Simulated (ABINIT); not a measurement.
# RbO (Cmcm) in ABINIT: equation of state

How stiff is RbO in PBE, and what volume does it want? The cell is scaled to several volumes.

Program: ABINIT 10.8.3 (patched build). These are calculated values, not measurements. Logs are shortened: lines on timing, memory, paths and dates and some standing lists are left out, and cuts for length are marked. The log counts tension as positive stress, the text compression.

### Step 1. Starting point

The structure is orthorhombic, space group Cmcm (No. 63). Conventional cell: a = 3.938 Å, b = 10.535 Å, c = 4.256 Å, α = 90.00°, β = 90.00°, γ = 90.00°. Rb (site symmetry m2m) is surrounded by 7 O at 2.94 to 3.08 Å. O (site symmetry m2m) has 2 O at 2.73 Å and 7 Rb at 2.94 to 3.08 Å as nearest neighbours.

The cell comes from a database or a generator and needn't be the stable form of this composition.

### Step 2. Equation of state, PBE

File run.abi:

```
# Datasets: one volume each
ndtset 7
getwfk -1
scalecart1 3*0.9795861087
scalecart2 3*0.9864848297
scalecart3 3*0.9932883884
scalecart4 3*1.0000000000
scalecart5 3*1.0066227096
scalecart6 3*1.0131594038
scalecart7 3*1.0196128224

# Pseudopotentials
pp_dirpath "./"
pseudos "Rb.GGA_PBE-JTH.xml, O.GGA_PBE-JTH.xml"

# Structure
acell 3*1.0
rprim
     3.7212033312    -9.9542495245     0.0000000000
     3.7212033312     9.9542495245     0.0000000000
     0.0000000000     0.0000000000     8.0436173597
ntypat 2
znucl 37 8
natom 4
typat 1 1 2 2
chkprim 0
chksymtnons 0
tolsym 1.0e-6
xred
     0.3739560000     0.6260440000     0.7500000000
     0.6260440000     0.3739560000     0.2500000000
     0.0814100000     0.9185900000     0.7500000000
     0.9185900000     0.0814100000     0.2500000000

# Plane-wave basis
ecut 625.861884 eV
pawecutdg 45.0

# k points
kptopt 1
ngkpt 7 7 6
nshiftk 1
shiftk 0.0 0.0 0.0

# Exchange and correlation
ixc 11

# Bands and occupations
nband 19
occopt 3
tsmear 0.05 eV

# SCF cycle
nstep 100
tolvrs 1.0e-9

# Output
iomode 3
prtwf 1
prtden 0
prteig 0
prtebands 0
enunit 1
```

Potentials or basis: JTH PAW PBE v2.0.

Command:

```bash
> abinit run.abi > log 2>&1
```

run.abo:

```text
.Version 10.8.3 of ABINIT
 DATASET    1 : space group Cm c m (# 63); Bravais oC (1-face-center ortho.)
================================================================================
 Values of the parameters that define the memory need for DATASET  1.
     intxc =       0    ionmov =       0      iscf =      17    lmnmax =      13
     lnmax =       5     mgfft =      48  mpssoang =       3    mqgrid =    3001
     natom =       4  nloc_mem =       2    nspden =       1   nspinor =       1
    nsppol =       1      nsym =       8    n1xccc =       1    ntypat =       2
    occopt =       3   xclevel =       2
       mpw =        2975          nfft =       82944          nkpt =          64
 PAW method is used; the additional fine FFT grid is defined by:
   mgfftf=        64    nfftf =    196608
================================================================================
================================================================================
[... 71 lines left out ...]
 DATASET    7 : space group Cm c m (# 63); Bravais oC (1-face-center ortho.)
================================================================================
 Values of the parameters that define the memory need for DATASET  7.
     intxc =       0    ionmov =       0      iscf =      17    lmnmax =      13
     lnmax =       5     mgfft =      48  mpssoang =       3    mqgrid =    3001
     natom =       4  nloc_mem =       2    nspden =       1   nspinor =       1
    nsppol =       1      nsym =       8    n1xccc =       1    ntypat =       2
    occopt =       3   xclevel =       2
       mpw =        3356          nfft =       82944          nkpt =          64
 PAW method is used; the additional fine FFT grid is defined by:
   mgfftf=        72    nfftf =    259200
================================================================================
================================================================================

--------------------------------------------------------------------------------
------------- Echo of variables that govern the present computation ------------
--------------------------------------------------------------------------------
 -outvars: echo values of preprocessed input variables --------
            acell      1.0000000000E+00  1.0000000000E+00  1.0000000000E+00 Bohr
              amu      8.54678000E+01  1.59994000E+01
          chkprim           0
      chksymtnons           0
             ecut      2.30000000E+01 Hartree
           enunit           1
           getwfk          -1
                       outvar_i_n : Printing only first  50 k-points.
              ixc          11
           jdtset        1    2    3    4    5    6    7
                       outvar_i_n : Printing only first  50 k-points.
         kptrlatt        7    0    0      0    7    0      0    0    6
          kptrlen1     4.72764950E+01
          kptrlen2     4.76094390E+01
          kptrlen3     4.79377903E+01
          kptrlen4     4.82617042E+01
          kptrlen5     4.85813274E+01
          kptrlen6     4.88967994E+01
          kptrlen7     4.92082524E+01
            natom           4
            nband          19
           ndtset           7
            ngfft          48      48      36
          ngfftdg1         64      64      48
          ngfftdg2         64      64      48
          ngfftdg3         64      64      50
          ngfftdg4         72      72      50
          ngfftdg5         72      72      50
          ngfftdg6         72      72      50
          ngfftdg7         72      72      50
             nkpt          64
            nstep         100
             nsym           8
           ntypat           2
                       prtocc : prtvol=0, do not print more k-points.
           occopt           3
        pawecutdg      4.50000000E+01 Hartree
         pawxcdev           0
           prtden           0
        prtebands           0
           prteig           0
            rprim1     3.6452390909E+00 -9.7510445567E+00  0.0000000000E+00
                       3.6452390909E+00  9.7510445567E+00  0.0000000000E+00
                       0.0000000000E+00  0.0000000000E+00  7.8794158293E+00
            rprim2     3.6709106345E+00 -9.8197161470E+00  0.0000000000E+00
                       3.6709106345E+00  9.8197161470E+00  0.0000000000E+00
                       0.0000000000E+00  0.0000000000E+00  7.9349065013E+00
            rprim3     3.6962280598E+00 -9.8874404679E+00  0.0000000000E+00
                       3.6962280598E+00  9.8874404679E+00  0.0000000000E+00
                       0.0000000000E+00  0.0000000000E+00  7.9896317241E+00
            rprim4     3.7212033312E+00 -9.9542495245E+00  0.0000000000E+00
                       3.7212033312E+00  9.9542495245E+00  0.0000000000E+00
                       0.0000000000E+00  0.0000000000E+00  8.0436173597E+00
            rprim5     3.7458477802E+00 -1.0020173628E+01  0.0000000000E+00
                       3.7458477802E+00  1.0020173628E+01  0.0000000000E+00
                       0.0000000000E+00  0.0000000000E+00  8.0968879016E+00
            rprim6     3.7701721485E+00 -1.0085241514E+01  0.0000000000E+00
                       3.7701721485E+00  1.0085241514E+01  0.0000000000E+00
                       0.0000000000E+00  0.0000000000E+00  8.1494665685E+00
            rprim7     3.7941866312E+00 -1.0149480453E+01  0.0000000000E+00
                       3.7941866312E+00  1.0149480453E+01  0.0000000000E+00
                       0.0000000000E+00  0.0000000000E+00  8.2013753984E+00
          spgroup          63
           tolsym      1.00000000E-06
           tolvrs      1.00000000E-09
           tsmear      1.83746611E-03 Hartree
            typat      1  1  2  2
           useylm           1
                       outvars : Printing only first  50 k-points.
           xangst1     1.9289774539E+00  1.3007817834E+00  3.1272054669E+00
                       1.9289774539E+00 -1.3007817834E+00  1.0424018223E+00
                       1.9289774539E+00  4.3198743829E+00  3.1272054669E+00
                       1.9289774539E+00 -4.3198743829E+00  1.0424018223E+00
           xangst2     1.9425622497E+00  1.3099425203E+00  3.1492287662E+00
                       1.9425622497E+00 -1.3099425203E+00  1.0497429221E+00
                       1.9425622497E+00  4.3502970358E+00  3.1492287662E+00
                       1.9425622497E+00 -4.3502970358E+00  1.0497429221E+00
           xangst3     1.9559596542E+00  1.3189768922E+00  3.1709482718E+00
                       1.9559596542E+00 -1.3189768922E+00  1.0569827573E+00
                       1.9559596542E+00  4.3803000326E+00  3.1709482718E+00
                       1.9559596542E+00 -4.3803000326E+00  1.0569827573E+00
           xangst4     1.9691759987E+00  1.3278891686E+00  3.1923742478E+00
                       1.9691759987E+00 -1.3278891686E+00  1.0641247493E+00
                       1.9691759987E+00  4.4098975522E+00  3.1923742478E+00
                       1.9691759987E+00 -4.4098975522E+00  1.0641247493E+00
           xangst5     1.9822172795E+00  1.3366833929E+00  3.2135164154E+00
[... 24 lines left out ...]
                       3.7212033312E+00 -2.5093468541E+00  2.0109043399E+00
                       3.7212033312E+00  8.3334986169E+00  6.0327130198E+00
                       3.7212033312E+00 -8.3334986169E+00  2.0109043399E+00
            xcart5     3.7458477802E+00  2.5259655296E+00  6.0726659262E+00
                       3.7458477802E+00 -2.5259655296E+00  2.0242219754E+00
                       3.7458477802E+00  8.3886889582E+00  6.0726659262E+00
                       3.7458477802E+00 -8.3886889582E+00  2.0242219754E+00
            xcart6     3.7701721485E+00  2.5423683627E+00  6.1120999264E+00
                       3.7701721485E+00 -2.5423683627E+00  2.0373666421E+00
                       3.7701721485E+00  8.4431624903E+00  6.1120999264E+00
                       3.7701721485E+00 -8.4431624903E+00  2.0373666421E+00
            xcart7     3.7941866312E+00  2.5585622283E+00  6.1510315488E+00
                       3.7941866312E+00 -2.5585622283E+00  2.0503438496E+00
                       3.7941866312E+00  8.4969420453E+00  6.1510315488E+00
                       3.7941866312E+00 -8.4969420453E+00  2.0503438496E+00
             xred      3.7395600000E-01  6.2604400000E-01  7.5000000000E-01
                       6.2604400000E-01  3.7395600000E-01  2.5000000000E-01
                       8.1410000000E-02  9.1859000000E-01  7.5000000000E-01
                       9.1859000000E-01  8.1410000000E-02  2.5000000000E-01
            znucl       37.00000    8.00000

================================================================================

 chkinp: Checking input parameters for consistency, jdtset=   1.

 chkinp: Checking input parameters for consistency, jdtset=   2.
[... 40 lines left out ...]
 getcut: wavevector=  0.0000  0.0000  0.0000  ngfft=  64  64  48
         ecut(hartree)=     45.000   => boxcut(ratio)=   2.01732

--- Pseudopotential description ------------------------------------------------
- pspini: atom type   1  psp file is ./Rb.GGA_PBE-JTH.xml
 Pseudopotential format is: paw10
 basis_size (lnmax)=  5 (lmn_size= 13), orbitals=   0   0   1   1   2
 Spheres core radius: rc_sph= 2.31324876
 Shapefunction is BESSEL type: shapef(r,l)=aa(1,l)*jl(q(1,l)*r)+aa(2,l)*jl(q(2,l)*r)
 Radius for shape functions =  1.75956284
 Compensation charge density is not taken into account in XC energy/potential

- pspini: atom type   2  psp file is ./O.GGA_PBE-JTH.xml
 Pseudopotential format is: paw10
 basis_size (lnmax)=  4 (lmn_size=  8), orbitals=   0   0   1   1
 Spheres core radius: rc_sph= 1.41465230
 Shapefunction is SIN type: shapef(r)=[sin(pi*r/rshp)/(pi*r/rshp)]**2
 Radius for shape functions =  1.20231231
 Compensation charge density is not taken into account in XC energy/potential

   3.25529488E+03                                ecore*ucvol(ha*bohr**3)
--------------------------------------------------------------------------------

================================================================================

--- !BeginCycle
iteration_state: {dtset: 1, }
solver: {iscf: 17, nstep: 100, nline: 4, wfoptalg: 10, }
tolerances: {tolvrs: 1.00E-09, }
...
[... 1353 lines left out ...]
-Cartesian components of stress tensor (GPa)         [Pressure= -1.3930E+00 GPa]
- sigma(1 1)=  1.41092385E+00  sigma(3 2)=  0.00000000E+00
- sigma(2 2)=  1.91833761E+00  sigma(3 1)=  0.00000000E+00
- sigma(3 3)=  8.49814589E-01  sigma(2 1)=  0.00000000E+00

== END DATASET(S) ==============================================================
================================================================================

 -outvars: echo values of variables after computation  --------
            acell      1.0000000000E+00  1.0000000000E+00  1.0000000000E+00 Bohr
           etotal1    -8.0967573505E+01
           etotal2    -8.0968229383E+01
           etotal3    -8.0968606388E+01
           etotal4    -8.0968736188E+01
           etotal5    -8.0968648535E+01
           etotal6    -8.0968365695E+01
           etotal7    -8.0967911248E+01
            fcart1    -4.0089078815E-19  3.8257462687E-03  1.9172343055E-29
                       4.0089078815E-19 -3.8257462687E-03 -3.2087393990E-29
                      -7.3121279959E-19  7.6449822166E-03  6.5576421415E-30
                       7.3121279959E-19 -7.6449822166E-03  6.3574087936E-30
            fcart2    -6.7745654985E-19  2.8506074870E-03 -0.0000000000E+00
                      -2.6766233138E-19 -2.8506074870E-03 -0.0000000000E+00
                       1.7050461960E-18  7.4059248382E-03 -0.0000000000E+00
                      -7.5992731478E-19 -7.4059248382E-03 -0.0000000000E+00
            fcart3    -8.4932525443E-20  1.9599255289E-03  3.1595384917E-30
                       8.4932525443E-20 -1.9599255289E-03 -3.1595384917E-30
[... 66 lines left out ...]
                       1.9691759987E+00 -1.3278891686E+00  1.0641247493E+00
                       1.9691759987E+00  4.4098975522E+00  3.1923742478E+00
                       1.9691759987E+00 -4.4098975522E+00  1.0641247493E+00
           xangst5     1.9822172795E+00  1.3366833929E+00  3.2135164154E+00
                       1.9822172795E+00 -1.3366833929E+00  1.0711721385E+00
                       1.9822172795E+00  4.4391030230E+00  3.2135164154E+00
                       1.9822172795E+00 -4.4391030230E+00  1.0711721385E+00
           xangst6     1.9950891808E+00  1.3453633983E+00  3.2343839896E+00
                       1.9950891808E+00 -1.3453633983E+00  1.0781279965E+00
                       1.9950891808E+00  4.4679291748E+00  3.2343839896E+00
                       1.9950891808E+00 -4.4679291748E+00  1.0781279965E+00
           xangst7     2.0077970978E+00  1.3539328230E+00  3.2549857170E+00
                       2.0077970978E+00 -1.3539328230E+00  1.0849952390E+00
                       2.0077970978E+00  4.4963880897E+00  3.2549857170E+00
                       2.0077970978E+00 -4.4963880897E+00  1.0849952390E+00
             xred      3.7395600000E-01  6.2604400000E-01  7.5000000000E-01
                       6.2604400000E-01  3.7395600000E-01  2.5000000000E-01
                       8.1410000000E-02  9.1859000000E-01  7.5000000000E-01
                       9.1859000000E-01  8.1410000000E-02  2.5000000000E-01
 Calculation completed.
```

It took 16 min on 1 thread of Arm Neoverse V2, shared host; peak memory 0.31 GiB.

Results:

```yaml
Equilibrium_volume: 22.11 Å³/atom
Bulk_modulus_at_fixed_shape_and_positions: 27 GPa
Pressure_derivative_of_the_bulk_modulus: 5.0
```

Energy against volume, from the lowest point:
```tsv
volume (Å³/atom)	energy (meV/atom)
20.751	7.91
21.193	3.45
21.634	0.88
22.076	0.00
22.517	0.60
22.959	2.52
23.400	5.61
```

Caveat: pressures at fixed basis lie under the slope of the energies; the cell was scaled at fixed shape and fractional positions, which overstates the stiffness of a crystal with free parameters, most of all of layers and chains.
